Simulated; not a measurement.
# SiGe: random displacements

The calculation used an electronic-structure code, DFT PBEsol, scalar-relativistic, plane waves, PAW. Settings: plane waves to 420 eV, k-mesh 12×12×6 (Γ-centred), Gaussian smearing 0.03 eV. No spin polarisation. Energies are free energies at this smearing, counted from the undisturbed cell; pressure is positive in compression.

The starting cell (as given, not relaxed at this level, and it needn't be the usual structure):

```xyz
4
Lattice="3.9045 0.0000 0.0000 -1.9522 3.3814 0.0000 0.0000 0.0000 6.4508" Properties=species:S:1:pos:R:3 pbc="T T T"
Si    1.9522    1.1271    5.6419
Si    0.0000    2.2542    2.4165
Ge    1.9522    1.1271    3.2279
Ge    0.0000    2.2542    0.0025
```

The atoms are displaced (Å, in the unstrained cell):

```csv
atom,ux,uy,uz
Si1,-0.369,0.566,-0.001
Si2,0.002,0.101,-0.043
Ge3,0.024,-0.422,0.306
Ge4,0.342,-0.245,-0.262
```

Strain (Voigt, engineering shear): (0.0029, 0.0123, 0.0098, 0.0099, -0.0092, 0.0241).

(1) What are the energy change, the stress and the forces?

Results:

(1) ΔE = 4883.4 meV/atom; stress (xx, yy, zz, yz, xz, xy; compression positive) (121.66, 12.90, 23.66, 21.44, -58.07, -32.53) GPa.
| atom | Fx (eV/Å) | Fy | Fz |
| --- | --- | --- | --- |
| Si1 | 57.27 | -14.14 | -25.53 |
| Si2 | 0.00 | -4.35 | -1.65 |
| Ge3 | 0.14 | 4.37 | 0.28 |
| Ge4 | -57.41 | 14.11 | 26.91 |

Cost: 1 run of about 1.3 core-minutes, on Intel Xeon Platinum 8259CL (Skylake/Cascade Lake) (shared hosts).